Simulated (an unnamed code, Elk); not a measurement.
## Deforming CaS

```
Ca S
1.0
     0.00000    2.84300    2.84300
     2.84300    0.00000    2.84300
     2.84300    2.84300    0.00000
Ca S
1 1
Direct
  0.00000 0.00000 0.00000
  0.50000 0.50000 0.50000
```

Atoms are numbered in the order listed.

The cell is COD entry 1011236, as deposited and not checked against the literature; nothing was relaxed. It is an old determination, and later ones may differ.

Level of theory: DFT, PBE, all-electron APW+lo, Dirac cores, scalar-relativistic bands in Elk 11.2.3 with local patches.

Settings: a Γ-centred 8×8×8 k mesh, Fermi–Dirac smearing of 0.0272 eV, R·Kmax = 8 on the mean sphere radius, lmax = 10, no spin polarisation; local orbitals for empty d or f shells were added to the species files; the unnamed code's LAPW agrees with Elk's plain run of this crystal within 0.15 eV in the gap (where the two part, Elk's levels and gaps are left out).

Semilocal functionals give too small gaps.

x, y and z are the Cartesian axes of the cell as listed; fractional coordinates follow a strain, and an engineering shear is twice the off-diagonal strain component.

Vzz stands for the principal value of largest size of the field-gradient tensor, whatever its axis.

**Question.** With this change (x and y strained by -3 %, z held), what becomes of the field gradients and gap?

**Answer.** Vzz in 10²¹ V/m²: Ca1 0 → 1.15 (η = 0.00), S2 0 → 0.99 (η = 0.00); gap on the k mesh 2.35 → 2.18 eV.

Wall times with 2 atoms in the input: unnamed code, 6.9 s on one thread of Intel Xeon Platinum 8488C (Sapphire Rapids). Each time covers all that its run computed. The hosts were shared, so the times are rough. The unnamed code was a development build.
